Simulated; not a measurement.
**Stress against strain in Cs₂O**

```
CELL_PARAMETERS angstrom
2.12800 1.22860 6.33000
-2.12800 1.22860 6.33000
0.00000 -2.45720 6.33000
ATOMIC_POSITIONS crystal
Cs 0.25600 0.25600 0.25600
Cs 0.74400 0.74400 0.74400
O 0.00000 0.00000 0.00000
```

Atom numbers follow the list: Cs1, Cs2, O3.

The cell is COD entry 9009127, as deposited and not checked against the literature; nothing was relaxed.

No spin–orbit coupling, which matters for the heavy atoms here.

Method: DFT, LDA, all-electron LAPW, scalar-relativistic.

Sampling and basis: a Γ-centred 8×8×8 k mesh, Fermi–Dirac smearing of 0.03 eV, basis error target 1 meV/atom, no spin polarisation.

The strain is applied along the Cartesian axes of the cell as listed (γ is the engineering shear, twice εxy = εyz = εzx). Fractional coordinates are held (clamped ions).

σ is the change of stress from the unstrained cell, whose pressure is -2.15 GPa (positive in compression); in σ tension is positive, so slopes are stress–strain coefficients at that pressure.

Only quantities that a quadratic follows smoothly over the whole series are listed; rougher ones are left out.

| γ | σxy (GPa) | σyz (GPa) |
| --- | --- | --- |
| -0.0200 | -0.07 | -0.18 |
| -0.0100 | -0.03 | -0.09 |
| 0.0000 | 0.00 | 0.00 |
| 0.0200 | 0.06 | 0.17 |

Fit the series and read off the stiffness at zero strain.

Least-squares fits y = p0 + p1 x + p2 x² to the rows give σxy (GPa): p1 = 3.22, p2 = -16; σyz (GPa): p1 = 8.76, p2 = -11.

One run, at γ = 0.0100, is withheld. Predict its row.

The fits give 0.03, 0.09; the run gave 0.03, 0.09.

Timing: 5 timed runs behind this (inputs of 3 atoms) took 67 s to 3.6 min of wall time each (median 3.5 min), on one thread of Arm Neoverse V1. Launch command: `dft run input.yaml --threads 1 --pin off --max-ram 4096MiB --backend cpu --events-out ev --progress --plain --runs-dir out`. The hosts were shared, so the times are rough. The program was a development build.
